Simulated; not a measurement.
## CuO under changes of volume

One of the cells (10.729 Å³/atom); the others are scaled copies at fixed shape and fractional positions:

```
Cu O
1.0
     2.87950    0.00000    0.00000
     0.03907    2.87928    0.00000
     0.01750    0.01724    5.17634
Cu O
2 2
Direct
  0.00000 0.50000 0.00000
  0.50000 0.00000 0.50000
  0.99842 0.00167 0.74989
  0.00158 0.99833 0.25011
```

The cell comes from a database or a generator and needn't be the stable form of this composition.

| Quantity | Value |
| --- | --- |
| Program | unnamed code |
| Functional | PBE |
| Potentials or basis | all-electron LAPW, scalar-relativistic |
| Cutoff | 447 eV (chosen from the basis error) |
| Basis error allowed | 0.001 eV/atom |
| k mesh | 9 × 9 × 5 |
| Occupations | fermi-dirac, width 0.05 eV |
| Spin | no spin polarisation |

```tsv
volume (Å³/atom)	energy over the lowest point (meV/atom)	pressure (GPa)	largest force (eV/Å)
10.085	54.13	18.6	0.012
10.300	?	?	?
10.515	16.88	9.6	0.011
10.729	6.62	5.8	0.011
10.944	1.16	2.4	0.012
11.158	0.00	-0.6	0.013
11.373	2.70	-3.3	0.013
```

Problem. What does the run at 10.300 Å³/atom give?

Solution. Energy over the lowest point 32.51 meV/atom; pressure 13.8 GPa; largest force 0.011 eV/Å.

Worked out: A Birch-Murnaghan fit of order 3 (a polynomial in V^(-2/3)) to the other rows has its minimum at 11.11 Å³/atom with B0 = V·E''(V) = 153 GPa and B' = 4.6 at fixed shape and positions, which overstates the stiffness. It gives 32.51 meV/atom at 10.300 Å³/atom, against the run's 32.51, and -dE/dV = 13.8 GPa, against 13.8.

Energies are extrapolated to zero smearing.

Caveats: the run has no spin polarisation.

Cost: 7 timed runs behind this (PBE single point; inputs of 4 atoms) took 55 to 77 s of wall time each (median 65 s), on 2 threads of Arm Neoverse V2. Launch command: `dft run input.yaml --threads 2 --pin off --max-ram 6144MiB --backend cpu --events-out ev --progress --plain --runs-dir out`. The hosts were shared with other jobs. The program was a development build.
